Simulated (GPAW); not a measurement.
Input of a GPAW 26.7.0 run:

File run.py:

```python
from ase import Atoms
from ase.eos import EquationOfState
from ase.io import Trajectory
from ase.units import GPa
from gpaw import GPAW, PW

atoms = Atoms(['Zr', 'Zr', 'Br', 'Br', 'N', 'N'],
              cell=[[3.61973778, 0.0, 0.0],
                    [0.0, 4.11929166, 0.0],
                    [0.0, 0.0, 9.02238691]],
              scaled_positions=[[0.5, 0.0, 0.9019942],
                                [0.0, 0.5, 0.0980058],
                                [0.5, 0.5, 0.32985968],
                                [0.0, 0.0, 0.67014032],
                                [0.5, 0.5, 0.96948779],
                                [0.0, 0.0, 0.03051221]],
              pbc=True)

traj = Trajectory('eos.traj', 'w')
volumes, energies = [], []
for x in [0.94, 0.96, 0.98, 1.0, 1.02, 1.04, 1.06]:
    a = atoms.copy()
    a.set_cell(atoms.cell * x**(1 / 3), scale_atoms=True)
    calc = GPAW(mode=PW(800),
                xc='LDA',
                kpts={'size': (5, 4, 2), 'gamma': True},
                occupations={'name': 'fermi-dirac', 'width': 0.05},
                nbands=43,
                convergence={'density': 1e-05, 'energy': 1e-05},
                maxiter=150,
                txt=f'eos-{x:.2f}.txt')
    a.calc = calc
    energies.append(a.get_potential_energy(force_consistent=True))
    volumes.append(a.get_volume())
    p = -a.get_stress()[:3].mean() / GPa
    calc.write(f'eos-{x:.2f}.gpw')
    traj.write(a)
    print(f'{x:.2f} {volumes[-1]:10.4f} A^3 {energies[-1]:14.6f} eV {p:9.3f} GPa', flush=True)

v0, e0, B = EquationOfState(volumes, energies, eos='birchmurnaghan').fit()
print(f'V0 = {v0:.4f} A^3, E0 = {e0:.6f} eV, B0 = {B / GPa:.2f} GPa')
```

Potentials or basis: the program's PAW data sets (release 1.2.1) made for this functional, pw.

Run with:

```console
$ OMP_NUM_THREADS=1 python run.py
```

What does it give for the equilibrium volume?

21.29 Å³/atom.

Estimate the bulk modulus at fixed shape and positions.

113 GPa.

Energy against volume, from the lowest point:
```csv
volume (Å³/atom),energy (meV/atom)
21.076,0.00
21.525,0.09
21.973,6.46
22.422,18.46
22.870,35.55
23.319,57.18
23.767,82.87
```

Caveat: the k mesh is coarse (spacing up to 0.38 Å⁻¹), so the values aren't converged; the cell was scaled at fixed shape and fractional positions, which overstates the stiffness of a crystal with free parameters, most of all of layers and chains.

Time and hardware: the LDA equation of state behind this (6 atoms in its input) took 11 min of wall time on one thread of Arm Neoverse V2. The host was shared with other jobs, which can slow a run.
